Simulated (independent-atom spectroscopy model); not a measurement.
Simulated without chemical shifts from Dirac-Slater cross sections, dipole angular factors and TPP-2M paths; analyser transmission is flat. The TPP-2M gap parameter is set to 0, which shortens the paths if the solid is an insulator. At this photon energy non-dipole terms are ignored and TPP-2M is extrapolated. Listed are full shells bound by more than 14 eV, with kinetic energy above 150 eV and area above 1 % of the strongest (a doublet is listed only if both partners pass the cuts on binding and kinetic energy, and then whole if its stronger partner passes 1 %); Auger lines and the 2s levels of N, O and F are left out, and shallow levels are bands in real solids. Conditions: photon energy 2984.3 eV, 45° between source and analyser; density 13.701 g/cm³.

Q: Every element of the compound shows at least one peak. Which elements are present, and in what ratio?

| binding energy (eV) | relative intensity |
| --- | --- |
| 21.6 | 6.5 |
| 23.5 | 5.2 |
| 32.7 | 3.0 |
| 42.2 | 1.6 |
| 52.7 | 4.3 |
| 69.7 | 1.5 |
| 91.3 | 2.7 |
| 226.4 | 27.0 |
| 237.9 | 19.2 |
| 400.9 | 19.3 |
| 463.4 | 9.3 |
| 563.4 | 7.0 |
| 706.8 | 19.5 |
| 719.9 | 10.2 |
| 844.6 | 14.6 |
| 1735.0 | 100.0 |
| 1793.0 | 69.2 |
| 2194.0 | 34.7 |
| 2469.0 | 11.5 |
| 2708.0 | 4.9 |

In this model the signal per atom, relative to the largest, is 1.00 for the peak at 1735.0, 0.167 for the peak at 706.8.

A: Ta₆Fe₇. Assignments: 21.6 Ta 4f7/2, 23.5 Ta 4f5/2, 32.7 Ta 5p3/2, 42.2 Ta 5p1/2, 52.7 Fe 3p, 69.7 Ta 5s, 91.3 Fe 3s, 226.4 Ta 4d5/2, 237.9 Ta 4d3/2, 400.9 Ta 4p3/2, 463.4 Ta 4p1/2, 563.4 Ta 4s, 706.8 Fe 2p3/2, 719.9 Fe 2p1/2, 844.6 Fe 2s, 1735.0 Ta 3d5/2, 1793.0 Ta 3d3/2, 2194.0 Ta 3p3/2, 2469.0 Ta 3p1/2, 2708.0 Ta 3s. Intensity over signal per atom gives Ta 100.0/1.00 ≈ 100, Fe 19.5/0.167 ≈ 120, in the ratio 6 : 7.
